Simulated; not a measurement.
## BBr3: what symmetry allows forces and stress to be

```
CELL_PARAMETERS angstrom
6.25035 0.00000 0.00000
-3.12517 5.41296 0.00000
0.00000 0.00000 6.55220
ATOMIC_POSITIONS crystal
B 0.33333 0.66667 0.24936
B 0.66667 0.33333 0.74363
Br 0.05114 0.36613 0.25223
Br 0.67843 0.04354 0.75011
Br 0.63387 0.68501 0.25223
Br 0.95646 0.63489 0.75011
Br 0.31499 0.94886 0.25223
Br 0.36511 0.32157 0.75011
```

The calculation used an electronic-structure code, DFT PBE+D3(BJ), scalar-relativistic, plane waves, PAW.

Settings: cutoff 420 eV, Γ-centred mesh 6×6×4 on the computed 8-atom cell, Gaussian smearing of 0.02 eV; no spin polarisation.

This distorted cell has space group P3, with 3 operations.

Task: Without a calculation: in which directions can each atom feel a force?

Result: A force must be left unchanged by every operation that keeps its atom in place, so it lies in the space that those operations leave fixed. Atoms that the group maps onto each other feel forces of one size.
```
atom site symmetry operations at the site equivalent to atom allowed force (Cartesian)
  B1            3..                       3                   1   along (0.00, 0.00, 1.00)
  B2            3..                       3                   2   along (0.00, 0.00, 1.00)
 Br3              1                       1                   3              any direction
 Br4              1                       1                   4              any direction
 Br5              1                       1                   3              any direction
 Br6              1                       1                   4              any direction
 Br7              1                       1                   3              any direction
 Br8              1                       1                   4              any direction
```

That leaves 8 independent force components of 24, tied by 1 condition that the forces sum to zero, so 7 remain. A relaxation in this cell that keeps the symmetry moves the atoms in these directions alone.

Task: And the stress tensor?

Result: It must be invariant under the point group, which leaves 2 independent components: yz, xz, xy vanish; xx = yy.

Task: Do the computed values obey this?

Result: Yes. Forces (eV/Å):
```
B1   0.000  0.000  0.054
B2   0.000  0.000  0.170
Br3 -0.947 -1.869 -0.033
Br4  0.723 -1.111 -0.041
Br5  2.091  0.115 -0.033
Br6  0.601  1.181 -0.041
Br7 -1.145  1.754 -0.033
Br8 -1.324 -0.070 -0.041
```

Stress (GPa, compression positive, xx yy zz yz xz xy): 7.52 7.52 0.80 0.00 0.00 0.00. The program imposes the same operations on density, forces and stress, so this confirms the analysis and is no independent test of the calculation.

Cost: 1 run of about 0.29 core-minutes, on Arm Neoverse V1 (shared hosts).